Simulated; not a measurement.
# Sensitivity of the gradients in SbSBr to the input

Cell: a COD entry, atoms as given.

Space group Pnma (No. 62); a = 8.2600, b = 3.9700, c = 9.7900 Å.

| site | Wyckoff | site symmetry | x | y | z |
| --- | --- | --- | --- | --- | --- |
| Sb | 4c | .m. | 0.1205 | 0.2500 | 0.8674 |
| S | 4c | .m. | 0.8376 | 0.2500 | 0.9544 |
| Br | 4c | .m. | 0.5133 | 0.2500 | 0.1773 |

One atom of each set is listed.

Reference run. All values are calculated (DFT, PBE, plane waves and PAW, scalar-relativistic, 420 eV cutoff, Γ-centred 4×7×3 k-points, Fermi–Dirac smearing 0.02 eV), not measured.

(1) The input is changed as follows: `hamiltonian.xc`: pbe → revpbe. What happens to V_zz (10²¹ V/m²) and η?

## Answers

(1) 

| site | V_zz reference | η reference | V_zz changed | η changed |
| --- | --- | --- | --- | --- |
| Sb | -20.6 | 0.15 | -20.9 | 0.15 |
| S | -5.93 | 0.99 | -5.93 | 1.00 |
| Br | -21.1 | 0.37 | -21.4 | 0.37 |

The largest change of V_zz is on Br, from -21.1 to -21.4. In per cent, |V_zz| changes by +1 on Sb, 0 on S, +1 on Br (all sites that start above 0.5). SCF iterations: 7 and 7.

On the reference run: Without spin–orbit coupling (the program notes it for Sb) the gradients can shift by some per cent, and by up to a factor of two, as the program warns. With these PAW files V_zz is typically within 2 to 3 % of all-electron values, but misses above 10 % occur on Sb.

Time and hardware: of two timed runs behind this (inputs of 12 atoms), the shorter needed 43 s of wall time and the longer 48 s, on one thread of Arm Neoverse V1. Launch command: `dft run input.yaml --threads 1 --pin off --max-ram 2560MiB --backend cpu --events-out ev --progress --plain --runs-dir out`. The hosts were shared with other jobs. The program was a development build.
